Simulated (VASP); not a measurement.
Here is a VASP 6.6.1 calculation.

Contents of INCAR:

```
ALGO = Fast ; EDIFF = 1E-6
ENCUT = 520 ; GGA = PE
ISIF = 2 ; ISMEAR = 0
LASPH = True ; LCHARG = False
LREAL = False ; LWAVE = False
NBANDS = 17 ; NELM = 100
PREC = Accurate ; SIGMA = 0.01
```

KPOINTS

```
k-points
0
Gamma
  5 5 5
```

File POSCAR:

```
GeSe
1.0
    0.0000000000      2.9165761661      2.9165761661
    2.9165761661      0.0000000000      2.9165761661
    2.9165761661      2.9165761661      0.0000000000
Ge Se
1 1
Direct
    0.0000000000      0.0000000000      0.0000000000
    0.5000000000      0.5000000000      0.5000000000
```

Potentials or basis: VASP PAW PBE potentials, release 64 (Ge_d, Se).

Command:

```sh
$ cat potpaw_PBE.64/Ge_d/POTCAR potpaw_PBE.64/Se/POTCAR > POTCAR
$ mpirun -np 1 vasp_std > vasp.out
```

**Question.** Estimate the pressure.

**Answer.** -4.4 GPa.

Timing: the PBE single point behind this (2 atoms in its input) took 6.4 s of wall time on one MPI rank of Intel Xeon 6975P-C (Granite Rapids). The host was shared with other jobs, which can slow a run.
